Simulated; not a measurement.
# CsH: equation of state

The task here is to estimate one member of a computed series from the others.

Program: an electronic-structure code. Level of theory: DFT r²SCAN, scalar-relativistic. These are calculated values, not measurements.

### The system as given

Symmetry: Fm-3m, No. 225, cubic system. The conventional cell has a = 6.383 Å, b = 6.383 Å, c = 6.383 Å, α = 90.00°, β = 90.00°, γ = 90.00°. Cs (site symmetry m-3m) is surrounded by 6 H at 3.19 Å. Around H (site symmetry m-3m) lie 6 Cs at 3.19 Å.

As a file:

```
Cs H
1.0
     0.00000    3.19125    3.19125
     3.19125    0.00000    3.19125
     3.19125    3.19125    0.00000
Cs H
1 1
Direct
  0.00000 0.00000 0.00000
  0.50000 0.50000 0.50000
```

Structure from a Materials Project entry, not relaxed further.

Atoms are numbered in the order of the input: Cs1, H2.

The first run:

Input file input.yaml:

```yaml
crystal:
  lattice:
    - [0.0, 3.1266626755, 3.1266626755]
    - [3.1266626755, 0.0, 3.1266626755]
    - [3.1266626755, 3.1266626755, 0.0]
  atoms:
    - { symbol: Cs, position: [0.0, 0.0, 0.0] }
    - { symbol: H, position: [0.5, 0.5, 0.5] }
kpoints:
  mp_grid: { grid: [7, 7, 7] }
scf:
  occupations: { method: fermi_dirac, width: 0.02 }
hamiltonian:
  xc: r2scan
  pseudopotentials: { kind: all_electron, lapw: { basis_error: 0.0005 } }
output:
  forces: true
  stress: true
  eigenvalues: true
```

Command:

```bash
$ dft run input.yaml --threads 1 --pin off --max-ram 2048MiB --backend cpu --events-out ev --progress --plain --runs-dir out
```

Steps of the session up to this table: Volume × 0.9405, LAPW; Volume × 0.9405, PAW; Volume × 0.9405, crystal datasets; Volume × 0.97, LAPW; Volume × 0.97, PAW; Volume × 1.03, LAPW; Volume × 1.03, PAW; Volume × 1.06, LAPW; Volume × 1.06, PAW; Volume × 1.06, crystal datasets.

One of the session's tables, all rows but one given; the rest of the session is left out.

```
          method  volume (Å³/atom)  gap on the k mesh (eV)
            LAPW            30.566                    2.85
            LAPW            31.525                    2.88
            LAPW            32.500                    2.91
            LAPW            33.475                    2.94
            LAPW            34.450                    2.96
             PAW            30.566                    2.85
             PAW            31.525                       ?
             PAW            32.500                    2.91
             PAW            33.475                    2.94
             PAW            34.450                    2.96
crystal datasets            30.566                    2.85
crystal datasets            32.500                    2.91
crystal datasets            34.450                    2.96
```

Estimate the missing values for PAW, 31.525.

The run gave: gap on the k mesh (eV): 2.89. In the column «gap on the k mesh (eV)» it lies between LAPW, 31.525 (2.88) and LAPW, 32.500 (2.91).

Caveats from the session: Spin-orbit coupling is left out, though the cell holds Cs; in elements this heavy it can shift bands and gaps by tenths of an eV. Warnings in the runs' records: gradients without spin orbit, crystal datasets made.

Timing: 13 timed runs behind this (inputs of 2 atoms) took 4 to 23 s of wall time each (median 5.2 s), on one thread of Arm Neoverse V2. The hosts were shared with other jobs. The program was a development build.
